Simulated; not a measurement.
## NiO2: the effect of functional

The system is NiO2.

```
Ni O
1.0
     2.83561    0.00000    0.00000
    -1.41781    2.45571    0.00000
     0.00000    0.00000    4.67905
Ni O
1 2
Cartesian
  0.0000 0.0000 2.3395
  0.0000 1.6371 1.3755
  1.4178 0.8186 3.3036
```

The cell comes from a database or a generator and needn't be the stable form of this composition.

The cell isn't the ideal one: volume scaled by 1.04.

Alike in all runs:

| Item | Value |
| --- | --- |
| Program | unnamed code |
| Task | single point |
| Potentials or basis | all-electron LAPW, scalar-relativistic |
| Cutoff | 428 eV (chosen from the basis error) |
| Basis error allowed | 0.002 eV/atom |
| k mesh | 11 × 11 × 6 |
| Occupations | fermi-dirac, width 0.05 eV |
| Spin | collinear spin, ferromagnetic start |
| Starting moments | [1.0, 0.0, 0.0] μB |

```tsv
functional	gap on the mesh (eV)	pressure (GPa)	largest force (eV/Å)
LDA	0.79	-17.2	1.32
PBEsol	?	?	?
r2SCAN	1.34	-12.0	0.90
```

**Question.** What does the run with functional PBEsol give?

**Answer.** gap on the mesh 0.86 eV; pressure -11.2 GPa; largest force 0.95 eV/Å.

Caveats: an odd mesh through Γ misses points on the zone boundary, where band edges often lie; the starting moments weren't kept; forces of over 1 eV/Å show positions far from the minimum, so gaps and moduli don't describe the material at rest (some runs).

Runs at the PBE level aren't shown here.

Wall time of the runs with 3 atoms in the input: PBEsol single point, 30 s; LDA single point, 30 s; r2SCAN single point, 44 s. They ran on 4 threads of Intel Xeon at 2.7 GHz. Launch command: `dft run input.yaml --threads 4 --pin off --max-ram 12288MiB --backend cpu --events-out ev --progress --plain --runs-dir out`. This isn't a like-for-like benchmark. The hosts were shared with other jobs. The program was a development build.
